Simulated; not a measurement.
Cu$_{3}$N: strain and displacement

```
Cu N
1.0
     3.81400    0.00000    0.00000
     0.00000    3.81400    0.00000
     0.00000    0.00000    3.81400
Cu N
3 1
Direct
  0.50000 0.00000 0.00000
  0.00000 0.50000 0.00000
  0.00000 0.00000 0.50000
  0.00000 0.00000 0.00000
```

Atom numbers follow the list: Cu1, Cu2, Cu3, N4.

The geometry is COD entry 1536894, unchecked; take it as a test cell.

Method: DFT, PBEsol, PAW with the program's default frozen-core files, scalar-relativistic.

Sampling and basis: a Γ-centred 10×10×10 k mesh, Fermi–Dirac smearing of 0.08 eV, cutoff 420 eV, no spin polarisation; the PAW files were made with PBE, and the program remakes their frozen cores for this functional.

The unchanged cell is at -4.79 GPa.

Semilocal functionals give too small gaps.

x, y and z are the Cartesian axes of the cell as listed; fractional coordinates follow a strain, and an engineering shear is twice the off-diagonal strain component.

Vzz stands for the principal value of largest size of the field-gradient tensor, whatever its axis.

Task: One change gave: energy change +0.9 meV/atom; stress change (xx, yy, zz, yz, xz, xy) 0.02, 0.02, 0.02, -0.40, -0.40, -0.40 GPa, compression positive; Vzz in 10²¹ V/m²: Cu1 -4.07 → -4.06 (η = 0.01), N4 0 → 0.23 (η = 0.00). Which change was it?
A. equal xy, yz and zx engineering shear strains of -2 %
B. equal xy, yz and zx engineering shear strains of +1 %
C. equal xy, yz and zx engineering shear strains of +2 %
D. equal xy, yz and zx engineering shear strains of -1 %

Result: C. For equal xy, yz and zx engineering shear strains of -2 %: energy change +0.9 meV/atom; stress change (xx, yy, zz, yz, xz, xy) 0.02, 0.02, 0.02, 0.38, 0.38, 0.38 GPa, compression positive; Vzz in 10²¹ V/m²: Cu1 -4.07 → -4.06 (η = 0.01), N4 0 → -0.23 (η = 0.00). For equal xy, yz and zx engineering shear strains of -1 %: energy change +0.2 meV/atom; stress change (xx, yy, zz, yz, xz, xy) 0.01, 0.01, 0.01, 0.19, 0.19, 0.19 GPa, compression positive; Vzz in 10²¹ V/m²: Cu1 -4.07 → -4.07 (η = 0.01), N4 0 → -0.11 (η = 0.00). For equal xy, yz and zx engineering shear strains of +1 %: energy change +0.2 meV/atom; stress change (xx, yy, zz, yz, xz, xy) 0.01, 0.01, 0.01, -0.20, -0.20, -0.20 GPa, compression positive; Vzz in 10²¹ V/m²: Cu1 -4.07 → -4.07 (η = 0.01), N4 0 → 0.12 (η = 0.00).

Run times: 5 timed runs behind this (inputs of 4 atoms) needed 12 to 53 s of wall time each (median 13 s), on one thread of Arm Neoverse V1 or Arm Neoverse V2. Launch command: `dft run input.yaml --threads 1 --pin off --max-ram 4096MiB --backend cpu --events-out ev --progress --plain --runs-dir out`. The hosts were shared with other jobs. The program was a development build.
